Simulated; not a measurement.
**Does In2GaAs3 in I-4m2 form from GaAs and InAs?**

Plane-wave DFT with scalar-relativistic PAW potentials, cutoff 420 eV, Γ-centred meshes chosen by cell and gap, Gaussian smearing with energies taken to zero width. Every cell was relaxed (cell and atoms) in a run of its own, within the symmetry of its start. Functional: PBE.

The ternary relaxed to I-4m2, 6 atoms in the computed cell, a = 4.263 Å, c = 18.204 Å; sites (symmetry × multiplicity) In 2mm. × 4, Ga -4m2 × 2, As -4m2 × 2 + 2mm. × 4.

Total energies hold large constants for each element; a whole number of eV per atom of each element is taken off below, which cancels in a balanced reaction.

| compound | lowest structure computed | structures tried | V (Å³/atom) | gap on mesh (eV) | E (eV per formula unit, common shift removed) |
| --- | --- | --- | --- | --- | --- |
| In2GaAs3 | I-4m2 | 1 | 27.57 | 0.00 | -1.6908 |
| GaAs | F-43m | 7 | 23.71 | 0.16 | -0.8596 |
| InAs | F-43m | 5 | 29.62 | 0.00 | -0.4691 |

Balance the reaction and work out its energy at 0 K.

The balance is GaAs + 2 InAs → In2GaAs3. ΔE = 0.107 eV per formula unit, 17.8 meV/atom, and the volume changes by -0.3 %. This form of the ternary lies above these binaries, so at 0 K it is at best metastable, by at least this much: a few tens of meV per atom are within reach of entropy at synthesis temperatures (k_BT is 86 meV at 1000 K), though mixing entropy favours a disordered solid solution, not this ordered cell. A lower form of a binary that wasn't tried would raise the value, and a lower form of the ternary would lower it.

Time and hardware: 3 timed runs behind this (PBE cell relaxation; inputs of 2 to 6 atoms) took 6.8 s to 8.8 min of wall time each, on 1 to 2 threads of Arm Neoverse V1 or Intel Xeon Platinum 8259CL (Skylake/Cascade Lake). Launch command of the longest: `dft run input.yaml --threads 1 --pin off --max-ram 2560MiB --backend cpu --events-out ev --progress --plain --runs-dir out`. The hosts were shared, and the program was a development build.
